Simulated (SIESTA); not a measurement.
# TiRu under changes of volume

One of the cells (14.713 Å³/atom); the others are scaled copies at fixed shape and fractional positions:

```xyz
2
Lattice="3.0873 0.0000 0.0000 0.0000 3.0873 0.0000 0.0000 0.0000 3.0873" Properties=species:S:1:pos:R:3 pbc="T T T"
Ru    0.0000    0.0000    0.0000
Ti    1.5437    1.5437    1.5437
```

| Quantity | Value |
| --- | --- |
| Program | SIESTA 5.4.2 |
| Functional | PBE |
| Potentials or basis | PseudoDojo 0.4 standard (PBE files) |
| Basis | DZP (energy shift 0.002 Ry) |
| Grid cutoff | 800 Ry |
| Energy shift | 0.002 Ry |
| k mesh | 9 × 9 × 9 |
| Occupations | fermi-dirac, width 0.05 eV |
| Spin | no spin polarisation |

| volume (Å³/atom) | energy over the lowest point (meV/atom) | pressure (GPa) |
| --- | --- | --- |
| 13.559 | ? | ? |
| 13.848 | 33.18 | 14.1 |
| 14.136 | 12.93 | 8.4 |
| 14.713 | 0.00 | -1.0 |
| 15.002 | 5.51 | -5.0 |
| 15.290 | 17.88 | -8.6 |

What does the run at 13.559 Å³/atom give?

Energy over the lowest point 64.08 meV/atom; pressure 20.2 GPa.

Worked out: A Birch-Murnaghan fit of order 3 (a polynomial in V^(-2/3)) to the other rows has its minimum at 14.65 Å³/atom with B0 = V·E''(V) = 222 GPa and B' = 4.5. It gives 64.17 meV/atom at 13.559 Å³/atom, against the run's 64.08, and -dE/dV = 20.4 GPa, against 20.2.

Energies are extrapolated to zero smearing.

Caveats: semicore shells carry a single zeta, which can move pressures by several GPa and volumes by a few percent; the basis of atomic orbitals isn't converged, which shifts pressures, moduli and gaps.

Run times: 6 timed runs behind this (PBE single point; inputs of 2 atoms) needed 1.8 to 2 min of wall time each (median 1.9 min), on one thread of Arm Neoverse V1. Launch command of the longest: `siesta TiRu.fdf > TiRu.out 2>&1`. The hosts were shared with other jobs.
